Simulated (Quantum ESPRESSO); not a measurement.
# SnAs under changes of volume

One of the cells (22.918 Å³/atom); the others are scaled copies at fixed shape and fractional positions:

```
CELL_PARAMETERS angstrom
0.00000 2.84050 2.84050
2.84050 0.00000 2.84050
2.84050 2.84050 0.00000
ATOMIC_POSITIONS crystal
Sn 0.00000 0.00000 0.00000
As 0.50000 0.50000 0.50000
```

* Program: Quantum ESPRESSO 7.5
* Functional: PBEsol
* Potentials or basis: GBRV 1.5 PBEsol
* Cutoff: 925 eV
* Density cutoff: 7401 eV
* k mesh: 8 × 8 × 8
* Occupations: fermi-dirac, width 0.05 eV
* Spin: no spin polarisation

```tsv
volume (Å³/atom)	energy over the lowest point (meV/atom)	pressure (GPa)
21.543	37.05	6.9
22.002	19.92	4.8
22.460	?	?
22.918	2.07	1.3
23.377	0.00	-0.1
23.835	1.90	-1.5
24.294	7.43	-2.7
```

Question: What does the run at 22.460 Å³/atom give?

Answer: Energy over the lowest point 8.51 meV/atom; pressure 3.0 GPa.

Worked out: A Birch-Murnaghan fit of order 3 (a polynomial in V^(-2/3)) to the other rows has its minimum at 23.37 Å³/atom with B0 = V·E''(V) = 71 GPa and B' = 4.9. It gives 8.50 meV/atom at 22.460 Å³/atom, against the run's 8.51, and -dE/dV = 3.1 GPa, against 3.0.

Energies are extrapolated to zero smearing.

Time and hardware: 7 timed runs behind this (PBEsol single point; inputs of 2 atoms) took 19 to 25 s of wall time each (median 20 s), on 2 MPI ranks of Arm Neoverse V2. Launch command: `OMP_NUM_THREADS=1 mpirun -n 2 pw.x -nk 2 -in pw.in > pw.out`. The hosts were shared with other jobs.
